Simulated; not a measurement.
The following input was run with an electronic-structure code.

```yaml
crystal:
  lattice:
    - [4.3934892448, 0.0, 0.0]
    - [0.0, 4.6084013213, 0.0]
    - [0.0, 0.0, 2.8785741789]
  atoms:
    - { symbol: Co, position: [0.7223306464, 0.6809843657, 0.0] }
    - { symbol: Co, position: [0.2223306464, 0.8190156343, 0.5] }
    - { symbol: Co, position: [0.2776693536, 0.3190156343, 0.0] }
    - { symbol: Co, position: [0.7776693536, 0.1809843657, 0.5] }
    - { symbol: "N", position: [0.0, 0.0, 0.0] }
    - { symbol: "N", position: [0.5, 0.5, 0.5] }
basis:
  ecutwfc: 420
kpoints:
  mp_grid: { grid: [8, 8, 12] }
hamiltonian:
  xc: pbe
scf:
  occupations: { method: gaussian, width: 0.1 }
output:
  forces: true
  stress: true
  eigenvalues: true
relax:
  adjacent_minimum: "off"
  f_tol: 0.01
  max_steps: 30
  cell: { stress_tol: 0.1, fix: [volume] }
```

It can be run as
```bash
dft run input.yaml --threads 1 --pin off --backend cpu --events-out ev --progress --plain --runs-dir out  # memory cap (--max-ram) not shown
```

Method: DFT PBE, scalar-relativistic, plane waves, PAW.

From the run's log, abridged (iterations and final results):

```
SCF iter   1: F=—  HF=-21271.970881 eV  |F-HF|=—  |Δ(HF+E_count)|=         —  Δρ=8.04e-3  dr2=1.51e-2  ethr=1.77e-3  ⟨swp⟩=6.3  Hψ=27429  notcnv=0
SCF iter   2: F=—  HF=-21271.968809 eV  |F-HF|=—  |Δ(HF+E_count)|=   2.07e-3  Δρ=3.22e-3  dr2=2.90e-3  ethr=1.93e-5  ⟨swp⟩=1.5  Hψ=11088  notcnv=0
SCF iter   3: F=—  HF=-21271.968573 eV  |F-HF|=—  |Δ(HF+E_count)|=   2.36e-4  Δρ=8.38e-4  dr2=1.97e-4  ethr=3.72e-6  ⟨swp⟩=2.0  Hψ=9118  notcnv=0
SCF iter   4: F=—  HF=-21271.968609 eV  |F-HF|=—  |Δ(HF+E_count)|=   3.57e-5  Δρ=2.36e-4  dr2=1.49e-5  ethr=2.53e-7  ⟨swp⟩=2.2  Hψ=11387  notcnv=0
SCF iter   5: F=—  HF=-21271.968585 eV  |F-HF|=—  |Δ(HF+E_count)|=   2.44e-5  Δρ=7.57e-5  dr2=1.84e-6  ethr=1.91e-8  ⟨swp⟩=2.0  Hψ=10687  notcnv=0
SCF iter   6: F=—  HF=-21271.968585 eV  |F-HF|=—  |Δ(HF+E_count)|=   6.60e-8  Δρ=1.58e-5  dr2=1.43e-7  ethr=2.36e-9  ⟨swp⟩=2.2  Hψ=11996  notcnv=0
SCF iter   7: F=-21271.968585 eV  HF=-21271.968585 eV  |F-HF|=7.72e-9  |Δ(HF+E_count)|=   7.24e-9  Δρ=6.76e-6  dr2=1.35e-8  ethr=1.28e-10  ⟨swp⟩=7.9  Hψ=32093  notcnv=0
SCF 1 converged in 7 iterations: F = -21271.968585 eV  dr2 = 1.35e-8
relax step   1: F+E_penalty+E_count = -21271.96858467 eV  Δ(F+E_penalty+E_count) = +0.000e0 eV  max|allowed force component| = 7.648e-2 eV/Å  Δτ_max = 0.0000 Å  P = -13.198 GPa  Ω = 58.282 Å³  fix = [volume]  reactions: volume -13.198 GPa (7 SCF iters, dr2 threshold 1.00e-7 eV, accepted)
Basis set: ecut = 420 eV, 1137 PW (Γ), exchange–correlation on 60×64×40 points (8 copies of the dense FFT grid, shifted against one another)
Initial density: handed on by an earlier stage of this run
Initial wavefunctions: those handed on with the density
SCF iter   1: F=—  HF=-21271.970159 eV  |F-HF|=—  |Δ(HF+E_count)|=         —  Δρ=2.37e-3  dr2=4.97e-4  ethr=6.64e-7  ⟨swp⟩=2.2  Hψ=32313  notcnv=0
SCF iter   2: F=—  HF=-21271.970064 eV  |F-HF|=—  |Δ(HF+E_count)|=   9.48e-5  Δρ=1.18e-3  dr2=1.44e-4  ethr=6.37e-7  ⟨swp⟩=1.0  Hψ=8225  notcnv=0
SCF iter   3: F=—  HF=-21271.970022 eV  |F-HF|=—  |Δ(HF+E_count)|=   4.19e-5  Δρ=1.17e-4  dr2=7.06e-6  ethr=1.85e-7  ⟨swp⟩=2.2  Hψ=15055  notcnv=0
SCF iter   4: F=—  HF=-21271.970021 eV  |F-HF|=—  |Δ(HF+E_count)|=   1.94e-6  Δρ=5.25e-5  dr2=1.35e-6  ethr=9.05e-9  ⟨swp⟩=2.0  Hψ=10778  notcnv=0
SCF iter   5: F=-21271.970020 eV  HF=-21271.970020 eV  |F-HF|=7.60e-8  |Δ(HF+E_count)|=   3.60e-7  Δρ=1.74e-5  dr2=1.27e-7  ethr=1.73e-9  ⟨swp⟩=2.4  Hψ=12866  notcnv=0
SCF iter   6: F=-21271.970020 eV  HF=-21271.970020 eV  |F-HF|=5.14e-9  |Δ(HF+E_count)|=   1.92e-8  Δρ=6.51e-6  dr2=1.09e-8  ethr=1.62e-10  ⟨swp⟩=2.1  Hψ=28851  notcnv=0
SCF 2 converged in 6 iterations: F = -21271.970020 eV  dr2 = 1.09e-8
relax step   2: F+E_penalty+E_count = -21271.97002017 eV  Δ(F+E_penalty+E_count) = -1.435e-3 eV  max|allowed force component| = 6.546e-2 eV/Å  Δτ_max = 0.0060 Å  P = -13.078 GPa  Ω = 58.282 Å³  fix = [volume]  reactions: volume -13.078 GPa (6 SCF iters, dr2 threshold 3.66e-7 eV, accepted)
Basis set: ecut = 420 eV, 1133 PW (Γ), exchange–correlation on 60×64×40 points (8 copies of the dense FFT grid, shifted against one another)
SCF iter   1: F=—  HF=-21271.978996 eV  |F-HF|=—  |Δ(HF+E_count)|=         —  Δρ=1.44e-2  dr2=1.80e-2  ethr=2.31e-5  ⟨swp⟩=1.1  Hψ=33499  notcnv=0
SCF iter   2: F=—  HF=-21271.975400 eV  |F-HF|=—  |Δ(HF+E_count)|=   3.60e-3  Δρ=7.17e-3  dr2=5.15e-3  ethr=2.31e-5  ⟨swp⟩=1.0  Hψ=8225  notcnv=0
SCF iter   3: F=—  HF=-21271.974472 eV  |F-HF|=—  |Δ(HF+E_count)|=   9.29e-4  Δρ=6.74e-4  dr2=2.19e-4  ethr=6.61e-6  ⟨swp⟩=2.4  Hψ=15110  notcnv=0
SCF iter   4: F=—  HF=-21271.974418 eV  |F-HF|=—  |Δ(HF+E_count)|=   5.39e-5  Δρ=2.58e-4  dr2=3.98e-5  ethr=2.81e-7  ⟨swp⟩=2.4  Hψ=10393  notcnv=0
SCF iter   5: F=—  HF=-21271.974406 eV  |F-HF|=—  |Δ(HF+E_count)|=   1.17e-5  Δρ=8.89e-5  dr2=2.97e-6  ethr=5.10e-8  ⟨swp⟩=2.0  Hψ=11298  notcnv=0
SCF iter   6: F=—  HF=-21271.974406 eV  |F-HF|=—  |Δ(HF+E_count)|=   1.51e-7  Δρ=4.43e-5  dr2=6.02e-7  ethr=3.80e-9  ⟨swp⟩=2.4  Hψ=14001  notcnv=0
SCF iter   7: F=-21271.974406 eV  HF=-21271.974406 eV  |F-HF|=4.13e-8  |Δ(HF+E_count)|=   1.25e-7  Δρ=1.40e-5  dr2=7.00e-8  ethr=3.43e-10  ⟨swp⟩=5.2  Hψ=33847  notcnv=0
SCF 3 converged in 7 iterations: F = -21271.974406 eV  dr2 = 7.00e-8
relax step   3: F+E_penalty+E_count = -21271.97440562 eV  Δ(F+E_penalty+E_count) = -4.385e-3 eV  max|allowed force component| = 8.226e-3 eV/Å  Δτ_max = 0.0360 Å  P = -12.414 GPa  Ω = 58.282 Å³  energy of the carried Pulay correction = +5.641e-17 eV  fix = [volume]  reactions: volume -12.414 GPa (7 SCF iters, dr2 threshold 2.68e-7 eV, accepted)
Basis set: ecut = 420 eV, 1153 PW (Γ), exchange–correlation on 60×64×40 points (8 copies of the dense FFT grid, shifted against one another)
SCF iter   1: F=—  HF=-21271.976764 eV  |F-HF|=—  |Δ(HF+E_count)|=         —  Δρ=9.89e-3  dr2=7.84e-3  ethr=1.00e-5  ⟨swp⟩=1.2  Hψ=33455  notcnv=0
SCF iter   2: F=—  HF=-21271.975244 eV  |F-HF|=—  |Δ(HF+E_count)|=   1.52e-3  Δρ=4.95e-3  dr2=2.19e-3  ethr=1.00e-5  ⟨swp⟩=1.0  Hψ=8225  notcnv=0
SCF iter   3: F=—  HF=-21271.974880 eV  |F-HF|=—  |Δ(HF+E_count)|=   3.64e-4  Δρ=3.93e-4  dr2=7.42e-5  ethr=2.81e-6  ⟨swp⟩=2.6  Hψ=14620  notcnv=0
SCF iter   4: F=—  HF=-21271.974821 eV  |F-HF|=—  |Δ(HF+E_count)|=   5.87e-5  Δρ=1.53e-4  dr2=1.24e-5  ethr=9.51e-8  ⟨swp⟩=2.2  Hψ=10050  notcnv=0
SCF iter   5: F=—  HF=-21271.974817 eV  |F-HF|=—  |Δ(HF+E_count)|=   3.60e-6  Δρ=5.39e-5  dr2=1.01e-6  ethr=1.59e-8  ⟨swp⟩=2.0  Hψ=10932  notcnv=0
SCF iter   6: F=—  HF=-21271.974817 eV  |F-HF|=—  |Δ(HF+E_count)|=   2.28e-8  Δρ=2.16e-5  dr2=1.60e-7  ethr=1.30e-9  ⟨swp⟩=2.6  Hψ=13828  notcnv=0
SCF iter   7: F=-21271.974817 eV  HF=-21271.974817 eV  |F-HF|=2.84e-8  |Δ(HF+E_count)|=   2.08e-8  Δρ=1.03e-5  dr2=3.37e-8  ethr=1.24e-10  ⟨swp⟩=5.0  Hψ=33534  notcnv=0
SCF 4 converged in 7 iterations: F = -21271.974817 eV  dr2 = 3.37e-8
relax step   4: F+E_penalty+E_count = -21271.97481737 eV  Δ(F+E_penalty+E_count) = -4.118e-4 eV  max|allowed force component| = 5.447e-3 eV/Å  Δτ_max = 0.0248 Å  P = -12.131 GPa  Ω = 58.282 Å³  fix = [volume]  reactions: volume -12.131 GPa (7 SCF iters, dr2 threshold 9.68e-8 eV, accepted)
Basis set: ecut = 420 eV, 1145 PW (Γ), exchange–correlation on 60×64×40 points (8 copies of the dense FFT grid, shifted against one another)
SCF iter   1: F=—  HF=-21271.974958 eV  |F-HF|=—  |Δ(HF+E_count)|=         —  Δρ=1.01e-3  dr2=1.13e-4  ethr=1.44e-7  ⟨swp⟩=2.3  Hψ=32030  notcnv=0
SCF iter   2: F=—  HF=-21271.974921 eV  |F-HF|=—  |Δ(HF+E_count)|=   3.76e-5  Δρ=5.07e-4  dr2=3.43e-5  ethr=1.44e-7  ⟨swp⟩=1.0  Hψ=8225  notcnv=0
SCF iter   3: F=—  HF=-21271.974912 eV  |F-HF|=—  |Δ(HF+E_count)|=   8.59e-6  Δρ=5.58e-5  dr2=2.03e-6  ethr=4.40e-8  ⟨swp⟩=2.3  Hψ=15158  notcnv=0
SCF iter   4: F=—  HF=-21271.974911 eV  |F-HF|=—  |Δ(HF+E_count)|=   5.55e-7  Δρ=2.81e-5  dr2=3.02e-7  ethr=2.60e-9  ⟨swp⟩=2.7  Hψ=12761  notcnv=0
SCF iter   5: F=-21271.974911 eV  HF=-21271.974911 eV  |F-HF|=2.71e-8  |Δ(HF+E_count)|=   6.41e-8  Δρ=9.06e-6  dr2=3.15e-8  ethr=3.87e-10  ⟨swp⟩=2.0  Hψ=12094  notcnv=0
SCF iter   6: F=-21271.974911 eV  HF=-21271.974911 eV  |F-HF|=1.91e-9  |Δ(HF+E_count)|=   7.48e-9  Δρ=3.14e-6  dr2=2.95e-9  ethr=4.04e-11  ⟨swp⟩=2.0  Hψ=28544  notcnv=0
SCF 5 converged in 6 iterations: F = -21271.974911 eV  dr2 = 2.95e-9
relax step   5: F+E_penalty+E_count = -21271.97491131 eV  Δ(F+E_penalty+E_count) = -9.394e-5 eV  max|allowed force component| = 1.384e-3 eV/Å  Δτ_max = 0.0025 Å  P = -12.164 GPa  Ω = 58.282 Å³  energy of the carried Pulay correction = -2.821e-17 eV  fix = [volume]  reactions: volume -12.164 GPa (6 SCF iters, dr2 threshold 1.21e-7 eV, accepted)
Initial wavefunctions: pseudopotential atomic-orbital guess (no wavefunctions were taken with the density)
SCF iter   1: F=—  HF=-21271.975034 eV  |F-HF|=—  |Δ(HF+E_count)|=         —  Δρ=2.94e-4  dr2=1.47e-6  ethr=1.07e-7  ⟨swp⟩=3.2  Hψ=48655  notcnv=0
SCF iter   2: F=—  HF=-21271.975136 eV  |F-HF|=—  |Δ(HF+E_count)|=   1.02e-4  Δρ=1.51e-4  dr2=4.39e-7  ethr=1.88e-9  ⟨swp⟩=2.0  Hψ=11215  notcnv=0
SCF iter   3: F=—  HF=-21271.975174 eV  |F-HF|=—  |Δ(HF+E_count)|=   3.85e-5  Δρ=7.27e-6  dr2=1.00e-8  ethr=5.63e-10  ⟨swp⟩=2.0  Hψ=9520  notcnv=0
SCF iter   4: F=—  HF=-21271.975174 eV  |F-HF|=—  |Δ(HF+E_count)|=   7.32e-9  Δρ=1.67e-6  dr2=6.44e-10  ethr=1.28e-11  ⟨swp⟩=2.9  Hψ=15237  notcnv=0
SCF iter   5: F=-21271.975174 eV  HF=-21271.975174 eV  |F-HF|=1.06e-10  |Δ(HF+E_count)|=  6.11e-10  Δρ=8.83e-7  dr2=2.04e-10  ethr=1.00e-12  ⟨swp⟩=2.0  Hψ=12417  notcnv=0
SCF iter   6: F=-21271.975174 eV  HF=-21271.975174 eV  |F-HF|=7.28e-12  |Δ(HF+E_count)|=  1.89e-10  Δρ=1.93e-7  dr2=1.74e-11  ethr=1.00e-12  ⟨swp⟩=3.0  Hψ=28941  notcnv=0
SCF 6 converged in 6 iterations: F = -21271.975174 eV  dr2 = 1.74e-11
SCF converged after 6 iterations
Free energy (F): -21271.975174 eV
Harris-Foulkes:  -21271.975174 eV  (|F-HF|=7.28e-12)
Internal energy: -21271.941849 eV  (E = F + TS)
E sigma→0 (E₀):  -21271.958512 eV
Entropy (-TS):   -0.033325 eV (-5.554 meV/atom)
Fermi energy:    16.615880 eV
--- Per-component energies (eV) ---
  E_band       = -1061.519491
  E_kinetic    = 2066.586241
  E_local      = -12692.178764  (includes V_loc(G=0)·N_el)
  E_nonlocal   = 1928.536778
  E_hartree    = 5303.587022
  E_xc         = -750.931267
  E_vxc        = -966.868133  (∫ρ·V_xc dr)
  E_paw        = -6322.370937  (= ΣΔE_a)
  E_vpaw       = -2004.770090  (= ΣTr[D̂ρ^β])
  E_aug_tail   = 0.000517  (compensation charges beyond the density's cutoff)
  E_ewald      = -10805.171440
  E_smearing   = -0.033325  (= −TS)
--- Forces (eV/Å), atoms counted from 1 ---
  atom   1  Co    -0.00118312    -0.00136421     0.00000000
  atom   2  Co    -0.00118312     0.00136421     0.00000000
  atom   3  Co     0.00118312     0.00136421     0.00000000
  atom   4  Co     0.00118312    -0.00136421     0.00000000
  atom   5  N      0.00000000     0.00000000     0.00000000
  atom   6  N      0.00000000     0.00000000     0.00000000
--- Stress (GPa, compression-positive) ---
      -12.083854       0.000000       0.000000
        0.000000     -12.203535       0.000000
        0.000000       0.000000     -12.170197
  P = ⅓ Tr σ = -12.1525 GPa (-121.525 kbar)
--- Band table (eV; the first three rows and the last of 175) ---
  k-point 0: bands = ["-78.4338", "-78.4135", "-78.4127", "-78.4085", "-42.1928", "-42.0714", "-42.0600", "-42.0580", "-41.8316", "-41.7907", "-41.7886", "-41.7684", "-41.3544", "-41.3001", "-41.2996", "-41.2535", "-1.1741", "0.2338", "8.7283", "8.7413", "9.7971", "10.4270", "10.5968", "11.7478", "11.9770", "13.0750", "14.6336", "14.6984", "14.7705", "14.7707", "14.9086", "14.9295", "15.1786", "15.2813", "15.4232", "16.1999", "16.2186", "16.5384", "17.0024", "17.0249", "17.1273", "17.3541", "17.4655", "17.6677", "18.7423", "19.6885", "25.1760"]
  k-point 1: bands = ["-78.4331", "-78.4133", "-78.4125", "-78.4088", "-42.1905", "-42.0732", "-42.0595", "-42.0576", "-41.8333", "-41.7934", "-41.7913", "-41.7722", "-41.3525", "-41.3000", "-41.2995", "-41.2550", "-1.1094", "0.2524", "8.8149", "8.8268", "9.6597", "10.4366", "10.6024", "11.5075", "12.0808", "13.1961", "14.4873", "14.5362", "14.6303", "14.8022", "14.9019", "14.9633", "15.2332", "15.3549", "15.5196", "16.0722", "16.0920", "16.5141", "17.0219", "17.1779", "17.2158", "17.3510", "17.6947", "17.7352", "18.7228", "19.6744", "25.1651"]
  k-point 2: bands = ["-78.4313", "-78.4128", "-78.4120", "-78.4095", "-42.1837", "-42.0785", "-42.0582", "-42.0565", "-41.8375", "-41.8007", "-41.7989", "-41.7829", "-41.3469", "-41.2999", "-41.2994", "-41.2595", "-0.9247", "0.3011", "9.0596", "9.0669", "9.3238", "10.4611", "10.6152", "10.9345", "12.3501", "13.4500", "14.1820", "14.2136", "14.4682", "14.5269", "15.0480", "15.1072", "15.3696", "15.4701", "15.6828", "15.9151", "15.9180", "16.4447", "16.7983", "17.2608", "17.3793", "17.6157", "17.8261", "18.4099", "18.5392", "19.7802", "25.1192"]
  k-point 174: bands = ["-78.4178", "-78.4178", "-78.4107", "-78.4107", "-42.1374", "-42.1374", "-42.0519", "-42.0519", "-41.8350", "-41.8350", "-41.8307", "-41.8307", "-41.3032", "-41.3032", "-41.2923", "-41.2923", "0.2531", "0.2531", "8.7446", "8.7446", "9.8943", "9.8943", "10.4228", "10.4228", "13.8037", "13.8037", "14.1263", "14.1263", "14.1268", "14.1268", "14.8623", "14.8623", "15.6941", "15.6941", "15.8227", "15.8227", "16.0809", "16.0809", "16.5315", "16.5315", "17.4242", "17.4242", "17.8852", "17.8852", "21.9266", "21.9266", "23.5727"]
--- Relaxed structure (5 steps of the walk, 5 accepted, 1 SCFs on fresh bases) ---
  F+E_penalty+E_count = -21271.97517420 eV   max|allowed force component| = 1.364e-3 eV/Å   (the final SCF, on the basis selected at the relaxed cell)
  cell:  # Å, volume = 58.2824 Å³
    - [4.44757289, 0.0, 0.0]
    - [0.0, 4.56139064, 0.0]
    - [0.0, 0.0, 2.87287641]
  atoms:
    - { symbol: Co, position: [0.71084527, 0.68963710, 0.0] }
    - { symbol: Co, position: [0.21084527, 0.81036289, 0.5] }
    - { symbol: Co, position: [0.28915472, 0.31036289, 0.0] }
    - { symbol: Co, position: [0.78915472, 0.18963710, 0.5] }
    - { symbol: N, position: [0.0, 0.0, 0.0] }
    - { symbol: N, position: [0.49999999, 0.5, 0.5] }
```

The relaxation met its thresholds.

Spin polarisation was left out, and a magnetic state may lie lower.

Timing: the PBE fixed-volume relaxation behind this (6 atoms in its input) took 2.7 min of wall time on one thread (processor not recorded). The program was a development build.
